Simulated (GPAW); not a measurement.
A run of GPAW 26.7.0:

Contents of run.py:

```python
import json
import numpy as np
from ase import Atoms
from ase.dft.bandgap import bandgap
from ase.io import write
from gpaw import GPAW, PW
from gpaw.response.g0w0 import G0W0

atoms = Atoms(['Si', 'C'],
              cell=[[0.0, 2.179, 2.179],
                    [2.179, 0.0, 2.179],
                    [2.179, 2.179, 0.0]],
              scaled_positions=[[0.0, 0.0, 0.0],
                                [0.75, 0.75, 0.75]],
              pbc=True)

calc = GPAW(mode=PW(650),
            xc='LDA',
            kpts={'size': (6, 6, 6), 'gamma': True},
            occupations={'name': 'fermi-dirac', 'width': 0.001},
            nbands=11,
            convergence={'density': 1e-06},
            maxiter=150,
            txt='gpaw.txt')
atoms.calc = calc
energy = atoms.get_potential_energy()
calc.write('gs.gpw')
write('result.traj', atoms)
print(f'Energy: {energy:.6f} eV')
print('Fermi level:', round(calc.get_fermi_level(), 4), 'eV')
print(f'Gap: {bandgap(calc)[0]:.4f} eV, direct: {bandgap(calc, direct=True)[0]:.4f} eV')

calc.diagonalize_full_hamiltonian(nbands=50)
calc.write('full.gpw', mode='all')

ibz = calc.get_ibz_k_points()
gap, vbm, cbm = bandgap(calc, output=None)
gap, direct, _ = bandgap(calc, direct=True, output=None)
gamma = int(np.abs(ibz).sum(1).argmin())
kpts = sorted({gamma, vbm[1], cbm[1], direct[1]})
gw = G0W0(calc='full.gpw',
          filename='gw',
          ecut=100,
          ecut_extrapolation=True,
          relbands=(-2, 2),
          kpts=kpts,
          integrate_gamma='WS',
          ppa=True)
gw.calculate()
results = {mode: {key: np.asarray(r[key]).tolist() for key in ['f', 'eps', 'vxc', 'exx', 'sigma', 'Z', 'qp', 'sigma_eskn']}
           for mode, r in gw.all_results.items()}
json.dump({'kpts': ibz[kpts].tolist(), 'results': results}, open('gw.json', 'w'))
for mode, r in results.items():
    f, qp = np.array(r['f']), np.array(r['qp'])
    print(mode, 'quasiparticle energies (eV):')
    print(qp.round(3))
    print(mode, 'gap:', round(qp[f < 0.5].min() - qp[f > 0.5].max(), 4), 'eV')
```

Potentials or basis: the program's PAW data sets (release 1.2.1) made for this functional, pw.

Command:

```console
$ OMP_NUM_THREADS=1 python run.py
```

Hardware: 1 thread of Arm Neoverse V1, on a shared host.

Estimate the wall time of this run.

It took 100 s on 1 thread of Arm Neoverse V1, on a shared host, peak memory 0.36 GiB. Counts: scf iterations 10, plane waves 791, bands 11, k points 16.
